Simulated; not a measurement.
CoO: the effect of functional

Crystal: CoO.

```
Co O
1.0
     1.48512    0.85744    2.40695
    -1.48512    0.85744    2.40695
     0.00000   -1.71487    2.40695
Co O
1 1
Cartesian
  0.0000 0.0000 0.0000
  0.0000 0.0000 3.6104
```

The cell is a database's computed one.

The cell isn't the ideal one: volume scaled by 0.96.

Alike in all runs:

* Program: an electronic-structure code
* Task: single point
* Potentials or basis: all-electron LAPW, scalar-relativistic
* Cutoff: 373 eV (chosen from the basis error)
* Basis error allowed: 0.001 eV/atom
* k mesh: 11 × 11 × 11
* Occupations: fermi-dirac, width 0.05 eV
* Spin: collinear spin, ferromagnetic start
* Starting moments: [2.0, 0.0] μB

```tsv
functional	gap on the mesh (eV)	pressure (GPa)	moment (μB)
LDA	none	-12.6	2.69
PBEsol	none	-2.5	2.84
r2SCAN	?	?	?
```

Task: What does the run with functional r2SCAN give?

Result: gap on the mesh 0.29 eV; pressure 9.2 GPa; moment 3.00 μB.

Caveats: a cell with one magnetic atom can't hold antiferromagnetic order, which such compounds often take; semilocal functionals often make such compounds metallic where correlation or magnetic order opens a gap, which also shifts bond lengths (some runs); an odd mesh through Γ misses points on the zone boundary, where band edges often lie (some runs).

A gap of «none» marks a metal or a gap under the smearing width.

Wall time of the runs with 2 atoms in the input: PBEsol single point, 36 s; LDA single point, 37 s; r2SCAN single point, 70 s. They ran on 2 threads of AMD EPYC 7R43 (Zen 3). The times give a sense of scale, and aren't a controlled comparison. The hosts were shared with other jobs. The program was a development build.
